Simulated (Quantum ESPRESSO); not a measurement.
# AlAs (F-43m) in Quantum ESPRESSO: a series of runs, part 2 of 2

Quantum ESPRESSO 7.5.

### Step 3. Single point, B86bPBE, 21.31 Å³/atom

pw.in reads:

```
&CONTROL
  calculation = 'scf'
  prefix = 'pwscf'
  outdir = './tmp'
  pseudo_dir = './pseudo'
  tprnfor = .true.
  tstress = .true.
  disk_io = 'nowf'
/
&SYSTEM
  ibrav = 0
  nat = 2
  ntyp = 2
  ecutwfc = 84
  nbnd = 15
  input_dft = 'b86bpbe'
  occupations = 'smearing'
  smearing = 'fd'
  degauss = 0.00367493
/
&ELECTRONS
  conv_thr = 4d-10
  electron_maxstep = 120
  mixing_beta = 0.5
/
ATOMIC_SPECIES
As    74.9216 As.upf
Al    26.9815 Al.upf
CELL_PARAMETERS angstrom
   0.0000000000    2.7726205221    2.7726205221
   2.7726205221    0.0000000000    2.7726205221
   2.7726205221    2.7726205221    0.0000000000
ATOMIC_POSITIONS crystal
As     0.7500000000    0.7500000000    0.7500000000
Al     0.0000000000    0.0000000000    0.0000000000
K_POINTS automatic
8 8 8 0 0 0
```

Potentials or basis: PseudoDojo 0.4.1 SR PBE standard.

On the command line:

```sh
$ OMP_NUM_THREADS=1 pw.x -in pw.in > pw.out
```

pw.out:

```text
This program is part of the open-source Quantum ESPRESSO suite
     for quantum simulation of materials; please cite
         "P. Giannozzi et al., J. Phys.:Condens. Matter 21 395502 (2009);
         "P. Giannozzi et al., J. Phys.:Condens. Matter 29 465901 (2017);
         "P. Giannozzi et al., J. Chem. Phys. 152 154105 (2020);
     in publications or presentations arising from this work. More details at

     IMPORTANT: XC functional enforced from input :
     Exchange-correlation= B86BPBE
                           (   1   4  22   4   0   0   0)
     Any further DFT definition will be discarded
     Please, verify this is what you really want

     Message from routine setup:
     using ibrav=0 with symmetry is DISCOURAGED, use correct ibrav instead

     G-vector sticks info
     --------------------
     sticks:   dense  smooth     PW     G-vecs:    dense   smooth      PW
     Sum        1273    1273    367                29939    29939    4693

     Using Slab Decomposition

     bravais-lattice index     =            0
     lattice parameter (alat)  =       7.4098  a.u.
     unit-cell volume          =     287.6722 (a.u.)^3
     number of atoms/cell      =            2
     number of atomic types    =            2
     number of electrons       =        18.00
     number of Kohn-Sham states=           15
     kinetic-energy cutoff     =      84.0000  Ry
     charge density cutoff     =     336.0000  Ry
     scf convergence threshold =      4.0E-10
     mixing beta               =       0.5000
     number of iterations used =            8  plain     mixing
     Exchange-correlation= B86BPBE
                           (   1   4  22   4   0   0   0)

     celldm(1)=   7.409763  celldm(2)=   0.000000  celldm(3)=   0.000000
     celldm(4)=   0.000000  celldm(5)=   0.000000  celldm(6)=   0.000000

     crystal axes: (cart. coord. in units of alat)
               a(1) = (   0.000000   0.707107   0.707107 )
               a(2) = (   0.707107   0.000000   0.707107 )
               a(3) = (   0.707107   0.707107   0.000000 )

     reciprocal axes: (cart. coord. in units 2 pi/alat)
               b(1) = ( -0.707107  0.707107  0.707107 )
               b(2) = (  0.707107 -0.707107  0.707107 )
               b(3) = (  0.707107  0.707107 -0.707107 )

     PseudoPot. # 1 for As read from file:
     As.upf
     Pseudo is Norm-conserving + core correction, Zval = 15.0
     Generated using ONCVPSP code by D. R. Hamann
     Using radial grid of 1358 points,  6 beta functions with:
                l(1) =   0
                l(2) =   0
                l(3) =   1
                l(4) =   1
                l(5) =   2
                l(6) =   2

     PseudoPot. # 2 for Al read from file:
     Al.upf
     Pseudo is Norm-conserving + core correction, Zval =  3.0
     Generated using ONCVPSP code by D. R. Hamann
     Using radial grid of 1876 points,  6 beta functions with:
                l(1) =   0
                l(2) =   0
                l(3) =   1
                l(4) =   1
                l(5) =   2
                l(6) =   2

     atomic species   valence    mass     pseudopotential
     As               15.00    74.92160     As( 1.00)
     Al                3.00    26.98150     Al( 1.00)

     24 Sym. Ops. (no inversion) found

   Cartesian axes

     site n.     atom                  positions (alat units)
         1        As     tau(   1) = (   1.0606602   1.0606602   1.0606602  )
         2        Al     tau(   2) = (   0.0000000   0.0000000   0.0000000  )

     number of k points=    29  Fermi-Dirac smearing, width (Ry)=  0.0037
                       cart. coord. in units 2pi/alat
        k(    1) = (   0.0000000   0.0000000   0.0000000), wk =   0.0039062
        k(    2) = (   0.0883883   0.0883883  -0.0883883), wk =   0.0312500
        k(    3) = (   0.1767767   0.1767767  -0.1767767), wk =   0.0312500
        k(    4) = (   0.2651650   0.2651650  -0.2651650), wk =   0.0312500
        k(    5) = (  -0.3535534  -0.3535534   0.3535534), wk =   0.0156250
        k(    6) = (   0.1767767   0.0000000   0.0000000), wk =   0.0234375
[... 21 lines left out ...]
        k(   28) = (  -0.7071068   0.1767767  -0.0000000), wk =   0.0468750
        k(   29) = (  -0.7071068   0.3535534   0.0000000), wk =   0.0234375

     Dense  grid:    29939 G-vectors     FFT dimensions: (  45,  45,  45)

     Initial potential from superposition of free atoms

     starting charge      17.9973, renormalised to      18.0000
     Starting wfcs are   13 randomized atomic wfcs +    2 random wfcs

     Self-consistent Calculation

     iteration #  1     ecut=    84.00 Ry     beta= 0.50
     Davidson diagonalization with overlap
     ethr =  1.00E-02,  avg # of iterations =  6.0

     Threshold (ethr) on eigenvalues was too large:
     Diagonalizing with lowered threshold

     Davidson diagonalization with overlap
     ethr =  3.81E-04,  avg # of iterations =  2.3

     total energy              =    -216.97680148 Ry
     estimated scf accuracy    <       0.06860751 Ry
[... 43 lines left out ...]
     iteration #  8     ecut=    84.00 Ry     beta= 0.50
     Davidson diagonalization with overlap
     ethr =  7.87E-11,  avg # of iterations =  2.0

     End of self-consistent calculation

          k = 0.0000 0.0000 0.0000 (  3719 PWs)   bands (ev):

   -27.2770 -27.2770 -27.2770 -27.2625 -27.2625  -5.0247   7.2004   7.2004
     7.2004   9.7591  11.6247  11.6247  11.6247  16.3949  16.3951

          k = 0.0884 0.0884-0.0884 (  3752 PWs)   bands (ev):
[... 16 lines left out ...]
   -27.2766 -27.2758 -27.2758 -27.2623 -27.2623  -3.4679   1.3672   6.3351
     6.3351   9.5992  11.9570  11.9570  15.1183  18.9477  19.0986

          k = 0.1768 0.0000 0.0000 (  3747 PWs)   bands (ev):

   -27.2771 -27.2766 -27.2766 -27.2627 -27.2624  -4.8048   5.8556   6.6671
     6.6671  10.9548  11.1300  12.4858  12.4858  14.6815  16.6826

          k = 0.2652 0.0884-0.0884 (  3726 PWs)   bands (ev):
[... 21 lines left out ...]
   -27.2767 -27.2762 -27.2760 -27.2625 -27.2623  -4.0749   3.1051   5.4418
     6.6899  10.8147  12.2438  12.3847  13.9615  14.9372  17.3464

          k = 0.0000-0.1768 0.1768 (  3719 PWs)   bands (ev):

   -27.2769 -27.2766 -27.2764 -27.2626 -27.2624  -4.5956   4.7198   6.0745
     7.0331  11.0241  11.8211  12.0362  13.1969  14.7735  16.1402

          k = 0.3536 0.0000 0.0000 (  3727 PWs)   bands (ev):

   -27.2775 -27.2757 -27.2757 -27.2629 -27.2620  -4.1852   3.9540   5.7726
     5.7726   9.8318  11.1209  14.3222  14.3222  15.0674  17.5440

          k = 0.4419 0.0884-0.0884 (  3738 PWs)   bands (ev):
[... 11 lines left out ...]
   -27.2765 -27.2756 -27.2753 -27.2626 -27.2621  -3.1467   1.8809   3.8651
     5.7729  10.1148  13.3695  13.9017  15.0597  16.1699  16.5174

          k = 0.0000-0.3536 0.3536 (  3759 PWs)   bands (ev):

   -27.2764 -27.2759 -27.2757 -27.2624 -27.2623  -3.5651   2.5102   4.1496
     6.2536  10.7389  13.2080  13.3029  13.8535  14.9719  17.8986

          k = 0.5303-0.0000 0.0000 (  3748 PWs)   bands (ev):

   -27.2779 -27.2748 -27.2748 -27.2632 -27.2615  -3.3466   2.3218   5.1243
     5.1243   8.9279   9.9321  16.4439  16.4439  17.7174  18.9679

          k =-0.0884-0.6187 0.6187 (  3746 PWs)   bands (ev):

   -27.2777 -27.2747 -27.2746 -27.2632 -27.2615  -2.9820   1.8227   4.4005
     5.0534   9.0479  10.3813  16.4399  16.5747  18.6665  19.3480

          k = 0.0000-0.5303 0.5303 (  3741 PWs)   bands (ev):

   -27.2772 -27.2751 -27.2748 -27.2629 -27.2618  -2.8938   1.8546   3.5501
     5.2906   9.4360  12.3351  15.6861  15.9482  16.3763  17.1960

          k =-0.7071 0.0000 0.0000 (  3740 PWs)   bands (ev):

   -27.2780 -27.2745 -27.2745 -27.2633 -27.2614  -2.8618   1.5674   4.8958
     4.8958   8.5629   9.5299  18.0274  18.0275  19.6676  20.2538

          k = 0.3536 0.1768 0.0000 (  3730 PWs)   bands (ev):

   -27.2771 -27.2758 -27.2758 -27.2628 -27.2621  -4.0142   3.3483   5.1238
     6.1713  10.8930  11.7941  12.5985  13.9946  15.6752  18.0045

          k =-0.2652-0.4419 0.6187 (  3741 PWs)   bands (ev):
[... 16 lines left out ...]
   -27.2769 -27.2755 -27.2747 -27.2629 -27.2618  -2.9451   1.9242   3.7827
     4.8517  10.4632  12.4907  13.5210  15.6756  16.6894  19.2511

          k = 0.0000-0.3536 0.5303 (  3743 PWs)   bands (ev):

   -27.2765 -27.2759 -27.2749 -27.2627 -27.2620  -3.0549   2.0541   3.6264
     5.1919  10.9528  12.6710  13.5024  15.2597  16.1679  17.5076

          k =-0.7071 0.1768-0.0000 (  3754 PWs)   bands (ev):

   -27.2775 -27.2750 -27.2745 -27.2631 -27.2616  -2.8428   1.7345   4.3309
     4.4924   9.6914  10.7007  15.6694  16.4537  18.2368  20.0755

          k =-0.7071 0.3536 0.0000 (  3736 PWs)   bands (ev):

   -27.2766 -27.2759 -27.2745 -27.2628 -27.2619  -2.8234   1.9592   3.7973
     4.1819  11.5789  13.1612  13.1816  13.3701  18.2728  20.0762

     the Fermi energy is     7.8884 ev

!    total energy              =    -216.98275002 Ry
     estimated scf accuracy    <          3.2E-10 Ry
     smearing contrib. (-TS)   =      -0.00000000 Ry
     internal energy E=F+TS    =    -216.98275001 Ry

     The total energy is F=E-TS. E is the sum of the following terms:
     one-electron contribution =    -131.36631203 Ry
     hartree contribution      =      73.58074541 Ry
     xc contribution           =     -49.92784495 Ry
     ewald contribution        =    -109.26933844 Ry

     convergence has been achieved in   8 iterations

     Forces acting on atoms (cartesian axes, Ry/au):

     atom    1 type  1   force =     0.00000000   -0.00000000   -0.00000000
     atom    2 type  2   force =    -0.00000000    0.00000000    0.00000000

     Total force =     0.000000     Total SCF correction =     0.000000

     Computing stress (Cartesian axis) and pressure

          total   stress  (Ry/bohr**3)                   (kbar)     P=       84.13
   0.00057188  -0.00000000   0.00000000           84.13       -0.00        0.00
   0.00000000   0.00057188  -0.00000000            0.00       84.13       -0.00
  -0.00000000  -0.00000000   0.00057188           -0.00       -0.00       84.13

=------------------------------------------------------------------------------=
   JOB DONE.
=------------------------------------------------------------------------------=
```

It took 22 s on 1 thread of Arm Neoverse V2, shared host; peak memory 0.09 GiB.

Results:

| Quantity | Value |
| --- | --- |
| Free energy | -2952.2007 eV |
| Pressure | 8.4 GPa |
| Band gap on the k mesh | 1.36 eV, indirect (least direct gap 2.56 eV) |

Caveat: the potentials were made for another functional, which shifts forces and pressure.

### Step 4. Single point, B86bPBE, 21.77 Å³/atom

pw.in, as its differences from that of step 3:

```diff
@@ -29,5 +29,5 @@
 CELL_PARAMETERS angstrom
-   0.0000000000    2.7726205221    2.7726205221
-   2.7726205221    0.0000000000    2.7726205221
-   2.7726205221    2.7726205221    0.0000000000
+   0.0000000000    2.7921466621    2.7921466621
+   2.7921466621    0.0000000000    2.7921466621
+   2.7921466621    2.7921466621    0.0000000000
 ATOMIC_POSITIONS crystal
```

On the command line:

```sh
$ OMP_NUM_THREADS=1 pw.x -in pw.in > pw.out
```

It took 24 s on 1 thread of Arm Neoverse V2, shared host; peak memory 0.09 GiB.

It converged, with:

| Property | Result |
| --- | --- |
| Free energy | -2952.2425 eV |
| Pressure | 6.4 GPa |
| Band gap on the k mesh | 1.40 eV, indirect (least direct gap 2.39 eV) |

Caveat: the potentials were made for another functional, which shifts forces and pressure.

### Step 5. Single point, B86bPBE, 22.22 Å³/atom

pw.in, as its differences from that of step 4:

```diff
@@ -29,5 +29,5 @@
 CELL_PARAMETERS angstrom
-   0.0000000000    2.7921466621    2.7921466621
-   2.7921466621    0.0000000000    2.7921466621
-   2.7921466621    2.7921466621    0.0000000000
+   0.0000000000    2.8114034545    2.8114034545
+   2.8114034545    0.0000000000    2.8114034545
+   2.8114034545    2.8114034545    0.0000000000
 ATOMIC_POSITIONS crystal
```

On the command line:

```sh
$ OMP_NUM_THREADS=1 pw.x -in pw.in > pw.out
```

It took 25 s on 1 thread of Arm Neoverse V2, shared host; peak memory 0.09 GiB.

It converged, with:

```yaml
Free_energy: -2952.2734 eV
Pressure: 4.5 GPa
Band_gap_on_the_k_mesh: 1.44 eV, indirect (least direct gap 2.22 eV)
```

Caveat: the potentials were made for another functional, which shifts forces and pressure.

### Step 6. Single point, B86bPBE, 22.67 Å³/atom

pw.in, as its differences from that of step 5:

```diff
@@ -29,5 +29,5 @@
 CELL_PARAMETERS angstrom
-   0.0000000000    2.8114034545    2.8114034545
-   2.8114034545    0.0000000000    2.8114034545
-   2.8114034545    2.8114034545    0.0000000000
+   0.0000000000    2.8304000000    2.8304000000
+   2.8304000000    0.0000000000    2.8304000000
+   2.8304000000    2.8304000000    0.0000000000
 ATOMIC_POSITIONS crystal
```

Potentials or basis: PseudoDojo 0.4.1 SR PBE standard.

On the command line:

```sh
$ OMP_NUM_THREADS=1 pw.x -in pw.in > pw.out
```

Wall time 25 s (1 thread of Arm Neoverse V2, shared host); peak memory 0.09 GiB.

The run converged. Its results:

```yaml
Free_energy: -2952.2944 eV
Pressure: 2.9 GPa
Band_gap_on_the_k_mesh: 1.47 eV, indirect (least direct gap 2.06 eV)
```

Caveat: the potentials were made for another functional, which shifts forces and pressure.

### Step 7. Single point, B86bPBE, 23.13 Å³/atom

pw.in, as its differences from that of step 6:

```diff
@@ -29,5 +29,5 @@
 CELL_PARAMETERS angstrom
-   0.0000000000    2.8304000000    2.8304000000
-   2.8304000000    0.0000000000    2.8304000000
-   2.8304000000    2.8304000000    0.0000000000
+   0.0000000000    2.8491449171    2.8491449171
+   2.8491449171    0.0000000000    2.8491449171
+   2.8491449171    2.8491449171    0.0000000000
 ATOMIC_POSITIONS crystal
```

On the command line:

```sh
$ OMP_NUM_THREADS=1 pw.x -in pw.in > pw.out
```

It took 26 s on 1 thread of Arm Neoverse V2, shared host; peak memory 0.09 GiB.

The run converged. Its results:

* Free energy: -2952.3065 eV
* Pressure: 1.4 GPa
* Band gap on the k mesh: 1.51 eV, indirect (least direct gap 1.90 eV)

Caveat: the potentials were made for another functional, which shifts forces and pressure.

### Step 8. Single point, B86bPBE, 23.58 Å³/atom

pw.in, as its differences from that of step 7:

```diff
@@ -29,5 +29,5 @@
 CELL_PARAMETERS angstrom
-   0.0000000000    2.8491449171    2.8491449171
-   2.8491449171    0.0000000000    2.8491449171
-   2.8491449171    2.8491449171    0.0000000000
+   0.0000000000    2.8676463766    2.8676463766
+   2.8676463766    0.0000000000    2.8676463766
+   2.8676463766    2.8676463766    0.0000000000
 ATOMIC_POSITIONS crystal
```

On the command line:

```sh
$ OMP_NUM_THREADS=1 pw.x -in pw.in > pw.out
```

Wall time 27 s (1 thread of Arm Neoverse V2, shared host); peak memory 0.09 GiB.

The run converged. Its results:

| Property | Result |
| --- | --- |
| Free energy | -2952.3105 eV |
| Pressure | 0.0 GPa |
| Band gap on the k mesh | 1.54 eV, indirect (least direct gap 1.75 eV) |

Caveat: the potentials were made for another functional, which shifts forces and pressure.

### Step 9. Single point, B86bPBE, 24.04 Å³/atom

pw.in, as its differences from that of step 8:

```diff
@@ -29,5 +29,5 @@
 CELL_PARAMETERS angstrom
-   0.0000000000    2.8676463766    2.8676463766
-   2.8676463766    0.0000000000    2.8676463766
-   2.8676463766    2.8676463766    0.0000000000
+   0.0000000000    2.8859121326    2.8859121326
+   2.8859121326    0.0000000000    2.8859121326
+   2.8859121326    2.8859121326    0.0000000000
 ATOMIC_POSITIONS crystal
```

Potentials or basis: PseudoDojo 0.4.1 SR PBE standard.

On the command line:

```sh
$ OMP_NUM_THREADS=1 pw.x -in pw.in > pw.out
```

Run time: 27 s. Hardware: 1 thread of Arm Neoverse V2, shared host; peak memory 0.09 GiB.

Results (log left out):

| Property | Result |
| --- | --- |
| Free energy | -2952.3074 eV |
| Pressure | -1.2 GPa |
| Band gap on the k mesh | 1.57 eV, indirect (least direct gap 1.61 eV) |

Caveat: the potentials were made for another functional, which shifts forces and pressure.

### Step 10. Equation of state, B86bPBE

This step only gathers the single runs of the series.

What came out:

| Quantity | Value |
| --- | --- |
| Equilibrium volume | 23.60 Å³/atom |
| Bulk modulus | 66 GPa |
| Pressure derivative of the bulk modulus | 4.3 |

Energy against volume, from the lowest point:
```
volume (Å³/atom)  energy (meV/atom)
          21.314              54.92
          21.768              34.03
          22.221              18.59
          22.675               8.09
          23.128               2.03
          23.582               0.00
          24.035               1.60
```

Caveat: the potentials were made for another functional, which shifts forces and pressure.
